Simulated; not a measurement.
# NaYS₂, space group R-3m: an SCF with error handling

With the DFT code, driven from Python.

Typed at the interpreter:
```pycon
>>> import warnings
>>> import dft as az
>>> lattice = az.Lattice.of(
...     (1.9802, 1.143269, 6.622333),
...     (-1.9802, 1.143269, 6.622333),
...     (0.0, -2.286538, 6.622333),
... )
>>> sites = [
...     ("Na", (0.0, 0.0, 0.0)),
...     ("Y", (0.5, 0.5, 0.5)),
...     ("S", (0.2426, 0.2426, 0.2426)),
...     ("S", (0.7574, 0.7574, 0.7574)),
... ]
>>> cell = az.Crystal(lattice=lattice)
>>> for symbol, position in sites:
...     cell = cell.atom(symbol, position)
...
>>> base = (
...     cell.calculation()
...     .functional(az.Functional.PBESOL)
...     .pseudopotentials("paw")
...     .basis(34 * az.Ry)
...     .kpoints(6, 6, 6)
...     .scf(tolerance=1e-08)
... )
>>> warnings.simplefilter("ignore")
>>> report = None
>>> try:
...     done = base.occupations("fixed").scf(max_iterations=60).band_table().run(threads=1)
...     kinds = {n["data"]["kind"] for n in done.notices if n["data"].get("severity") != "audit"}
...     print("fixed occupations: gap by band count", round(done.report["gap_by_band_count_ev"], 3), "eV, notices", sorted(kinds))
...     if done.report["gap_by_band_count_ev"] > 0.1:
...         report = done.report
... except az.DftError as error:
...     print(type(error).__name__, "under fixed occupations:", str(error)[:140])
...
fixed occupations: gap by band count 2.169 eV, notices []
>>> if report is None:
...     report = base.occupations("cold", width=0.05).run(threads=1).report
...     print("smeared: TS =", round(report["entropy_ts_ev"], 5), "eV")
...
>>> print(f"F = {report['free_energy_ev']:.5f} eV")
F = -7048.30207 eV
```

Total energies depend on the potentials; only differences at equal settings carry meaning. A total without «per atom» is that of the cell as typed. No spin polarisation was allowed. Semilocal gaps usually lie well under measured ones. The starting cell is as deposited in a crystallographic database; the results hold for this polymorph, which needn't be the stable one. Gaps and levels are Kohn-Sham values on a finite set of k-points, without spin-orbit coupling. Finished in 3.7 s on 1 thread of Arm Neoverse V1, on a shared host, peak memory 0.41 GiB.
